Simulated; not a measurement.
# Gradients around a point defect in CaO with La replacing Ca

Defect: La replacing Ca, cell charge +1, 54 atoms; a supercell of CaO (rock salt type, Fm-3m) built from an entry of the Crystallography Open Database (COD), with the ions relaxed around the defect (PBE).

Space group Fm-3m (No. 225); a = 14.4390 Å.

| site | Wyckoff | site symmetry | x | y | z |
| --- | --- | --- | --- | --- | --- |
| La | 4a | m-3m | 0.0000 | 0.0000 | 0.0000 |
| Ca2 | 48h | m.m2 | 0.1690 | 0.1690 | 0.0000 |
| Ca5 | 32f | .3m | 0.3332 | 0.1668 | 0.1668 |
| Ca15 | 24e | 4m.m | 0.5000 | 0.5000 | 0.3343 |
| O28 | 32f | .3m | 0.1664 | 0.1664 | 0.1664 |
| O30 | 24e | 4m.m | 0.5000 | 0.5000 | 0.1673 |
| O32 | 48i | m.m2 | 0.5000 | 0.3333 | 0.3333 |
| O41 | 4b | m-3m | 0.5000 | 0.5000 | 0.5000 |

One atom of each set is listed; the run and its k-mesh use a cell of 54 atoms with edges of 10.21, 10.21, 10.21 Å.

The numbers come from a DFT calculation (PBE, plane waves and PAW, scalar-relativistic, 420 eV cutoff, Γ-centred 2×2×2 k-points, Fermi–Dirac smearing 0.01 eV, cell charge +1).

C_Q = eQV_zz/h, which is 24.18 MHz for Q = 1 b and V_zz = 10²¹ V/m²; η = (V_xx − V_yy)/V_zz.

Moments used: Q(139La) = 206.0 mb; Q(17O) = -25.58 mb; Q(43Ca) = -40.80 mb.

Task: List the sites by distance from the defect with their parameters.

Result: The run is not spin-polarised.

```
site  atoms alike  distance (Å)  V_zz (10²¹ V/m²)     η  C_Q (MHz)
  La            1          0.00              0.00     –          0
 O30            6          2.42             -1.56  0.00      0.967
 Ca2           12          3.45              0.41  0.74     -0.400
 O28            8          4.16             0.090  0.00     -0.055
Ca15            6          4.83             0.031  0.00     -0.031
 O32           12          5.38             0.075  0.53     -0.046
 Ca5            8          5.89            <0.005     –         ≈0
 O41            1          7.22              0.00     –          0
```

In the pure host every site is cubic and has no gradient, so all of these come from the defect and its images; values under about 0.05 can also be noise of the relaxation.

The impurity has 6 O at 2.42 Å.

The defect repeats with the cell of 54 atoms, so it feels its images. O32, Ca5 and O41 lie about as near to a second image as to the first, so V_zz and η there (zeros too) aren't those beside a lone defect. The relaxation keeps the site symmetry m-3m of the start, so the impurity can't leave its site; a start off the site could end lower. A uniform background compensates the cell's charge. Without spin–orbit coupling (the program notes it for La) the gradients can shift by some per cent, and by up to a factor of two, as the program warns.

Time and hardware: the run behind this (54 atoms in its input) took 87 s of wall time on one thread of Intel Xeon 6975P-C (Granite Rapids), with a peak memory of 1.8 GiB. Launch command: `dft run input.yaml --threads 1 --pin off --max-ram 3072MiB --backend cpu --events-out ev --progress --plain --runs-dir out`. The machine was shared, so the time is rough. The program was a development build.
